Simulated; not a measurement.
## TaS2: what symmetry allows forces and stress to be

```yaml
crystal:
  lattice:
    - [1.65648, 0.95637, 5.99230]
    - [-1.65648, 0.95637, 5.99230]
    - [0.00000, -1.91274, 5.99230]
  atoms:
    - { symbol: Ta, position: [0.00308, 0.00308, 0.00308] }
    - { symbol: S, position: [0.25147, 0.25147, 0.25147] }
    - { symbol: S, position: [0.74545, 0.74545, 0.74545] }
```

Method: DFT PBEsol, scalar-relativistic, plane waves, PAW.

Cutoff 420 eV; k points 15×15×15 on the computed 3-atom cell (Γ-centred); Gaussian smearing, width 0.10 eV; no spin polarisation.

This distorted cell has space group R3m, with 6 operations.

Without a calculation: in which directions can each atom feel a force?

A force must be left unchanged by every operation that keeps its atom in place, so it lies in the space that those operations leave fixed. Atoms that the group maps onto each other feel forces of one size.
| atom | site symmetry | operations at the site | equivalent to atom | allowed force (Cartesian) |
| --- | --- | --- | --- | --- |
| Ta1 | 3m | 6 | 1 | along (0.00, 0.00, 1.00) |
| S2 | 3m | 6 | 2 | along (0.00, 0.00, 1.00) |
| S3 | 3m | 6 | 3 | along (0.00, 0.00, 1.00) |

That leaves 3 independent force components of 9, tied by 1 condition that the forces sum to zero, so 2 remain. A relaxation in this cell that keeps the symmetry moves the atoms in these directions alone.

And the stress tensor?

It must be invariant under the point group, which leaves 2 independent components: yz, xz, xy vanish; xx = yy.

Do the computed values obey this?

Yes. Forces (eV/Å):
```
Ta1  0.000  0.000 -2.268
S2   0.000  0.000 -0.612
S3   0.000  0.000  2.880
```

Stress (GPa, compression positive, xx yy zz yz xz xy): 8.76 8.76 13.73 0.00 0.00 0.00. The program imposes the same operations on density, forces and stress, so this confirms the analysis and is no independent test of the calculation.

Spin–orbit coupling is left out, which can shift energies with elements as heavy as these. The cell holds layers, and where no dispersion correction was added their binding is poorly described. Spin polarisation was left out, and a magnetic state may lie lower.

This form isn't the usual stable structure of the compound.

Time and hardware: the PBEsol single point behind this (3 atoms in its input) took 30 s of wall time on one thread (processor not recorded). The program was a development build.
